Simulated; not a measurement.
## Sn4Pd (Ccce) under several functionals

Plane-wave DFT with scalar-relativistic PAW potentials. The same structure was relaxed (cell and atoms, symmetry kept) in separate runs at each level. No spin polarisation.

| level | cutoff (eV) | k mesh | V (Å³/atom) | a (Å) | b (Å) | c (Å) |
| --- | --- | --- | --- | --- | --- | --- |
| LDA | 420 | 6×6×6 | 22.930 | 6.381 | 11.344 | 6.336 |
| PBEsol | 420 | 6×6×6 | 23.572 | 6.444 | 11.433 | 6.399 |
| PBE+D3(BJ) | 420 | 6×6×6 | 23.771 | 6.467 | 11.450 | 6.421 |

Where does PBE (420 eV, k mesh 6×6×6) fall?

V (Å³/atom) 24.920, a (Å) 6.556, b (Å) 11.660, c (Å) 6.520. Its volume is the largest of the set. The usual order of volumes, LDA < PBEsol < PBE, holds here (22.930, 23.572, 24.920 Å³/atom). As a rule LDA overbinds; PBEsol, built on the gradient expansion of slowly varying densities, lies between LDA and PBE; PBE's stronger gradient term for exchange weakens bonds. Adding D3 to PBE changes the volume by -4.6 %; the term is attractive, so it pulls cells in. In metals the pairwise form ignores screening by the conduction electrons and often pulls in too far.

Cost: 4 runs of about 24 core-minutes in all, on Intel Xeon 6975P-C (Granite Rapids), Arm Neoverse V1 (shared hosts).